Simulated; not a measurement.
Ba6Lu2W3O18: Ba-137 NMR of the central transition

Cell: a Materials Project structure (computed, not necessarily an observed phase), atoms as given.

Space group R-3m:H (No. 166); a = 5.9246, c = 43.3283 Å, γ = 120.00°.

```csv
site,Wyckoff,site symmetry,x,y,z
Ba1,6c,3m,0.0000,0.0000,0.3633
Ba3,6c,3m,0.0000,0.0000,0.1867
Ba5,6c,3m,0.0000,0.0000,0.0878
Lu,6c,3m,0.0000,0.0000,0.2756
W9,6c,3m,0.0000,0.0000,0.4474
W11,3a,-3m,0.0000,0.0000,0.0000
O12,18h,.m,0.1762,0.3524,0.6926
O18,18h,.m,0.8439,0.6879,0.5827
O23,18h,.m,0.1590,0.8410,0.5309
```

One atom of each set is listed; the run and its k-mesh use a cell of 29 atoms with edges of 14.84, 14.84, 14.84 Å.

All values are calculated (DFT, r2SCAN, plane waves and PAW, scalar-relativistic, 500 eV cutoff, Γ-centred 4×4×4 k-points, Fermi–Dirac smearing 0.02 eV), not measured.

Ba-137 has I = 3/2 and Q = 236.0 mb (Pyykkö 2018); at 35.2 T its Larmor frequency is ν₀ = 167.7 MHz (from the bare nuclear moment; shielding lowers the observed one by a per cent or two). Only the quadrupole interaction is simulated: positions count from each site's isotropic chemical shift, and shift anisotropy, dipolar and J coupling are left out, though they dominate static lines narrower than about 10 kHz.

Problem. Simulate the second-order pattern (static powder, Gaussian broadening 20 kHz) of site Ba1 (12 O at 2.84–3.02 Å).

Solution. The calculation gives C_Q = -20.6 MHz and η = 0.00, so ν_Q = 10.3 MHz and the centre of gravity lies at -379 ppm (-63.5 kHz).

| offset (kHz) | height |
| --- | --- |
| -230.0 | 8 |
| -214.0 | 78 |
| -198.1 | 100 |
| -182.1 | 66 |
| -166.1 | 52 |
| -150.1 | 45 |
| -134.2 | 41 |
| -118.2 | 39 |
| -102.2 | 36 |
| -86.2 | 35 |
| -70.2 | 34 |
| -54.3 | 34 |
| -38.3 | 33 |
| -22.3 | 33 |
| -6.3 | 31 |
| 9.6 | 27 |
| 25.6 | 27 |
| 41.6 | 29 |
| 57.6 | 32 |
| 73.5 | 37 |
| 89.5 | 47 |
| 105.5 | 71 |
| 121.5 | 55 |
| 137.5 | 6 |

An axis of threefold or higher order runs through Ba1, so V_zz lies along it and η is zero.

At this cell the r2SCAN pressure is -7 GPa, so with r2SCAN the cell would shrink if it were relaxed. The entry's cell may itself be off. The largest force is 1.3 eV/Å, so the atoms aren't at the calculated equilibrium and relaxing them would move these values. Without spin–orbit coupling (the program notes it for Ba) the gradients can shift by some per cent, and by up to a factor of two, as the program warns.

Hardware: 1 thread of Arm Neoverse V1 (aarch64; 8 cores open to the job, memory cap 3.0 GiB, no GPU), a shared host with a load of 0.7 a core. Wall time 5.3 min, CPU time 5.3 min, peak memory 2.3 GiB.
